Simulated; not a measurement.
A plane-wave DFT run (scalar-relativistic PAW potentials unless the input names others): input and command.

```yaml
crystal:
  lattice:
    - [3.5389610776, 0.0, 0.0]
    - [0.0, 4.1615339896, 0.0]
    - [0.0, 0.0, 5.9740247336]
  atoms:
    - { symbol: Ca, position: [0.0, 0.143829199, 0.7019992218] }
    - { symbol: Ca, position: [0.0, 0.856170801, 0.2019992218] }
    - { symbol: F, position: [0.5, 0.086392815, 0.9794370579] }
    - { symbol: F, position: [0.0, 0.6314425168, 0.8515637203] }
    - { symbol: F, position: [0.0, 0.3685574832, 0.3515637203] }
    - { symbol: F, position: [0.5, 0.913607185, 0.4794370579] }
basis:
  ecutwfc: 420
kpoints:
  mp_grid: { grid: [6, 6, 4] }
hamiltonian:
  xc: pbe
  hubbard: { sites: [{ species: F, l: f, u_eff: 4.0 }] }
scf:
  occupations: { method: gaussian, width: 0.05 }
  max_iter: 80
output:
  forces: true
  eigenvalues: true
  stress: true
```

```bash
dft run input.yaml --threads 1 --pin off --max-ram 2560MiB --backend cpu --events-out ev --progress --plain --runs-dir out
```

Q: Will this input run?

A: The program refuses it, because of a U on a shell that isn't there (hamiltonian.hubbard: not typed → {"sites": [{"species": "F", "l": "f", "u_eff": 4.0}]}). Without that key it is accepted.

Abridged log:
```
Error: inconsistent input (hamiltonian.hubbard.sites[].l, hamiltonian.hubbard.sites[].shell): the file of F doesn't list 4f, and it can't be added: PBE doesn't bind the shell 4f of the free atom, whose level lies at +1.15 eV. Type an atom or ion with it (hamiltonian.pseudopotentials.projection_atoms), take another file or name another shell
```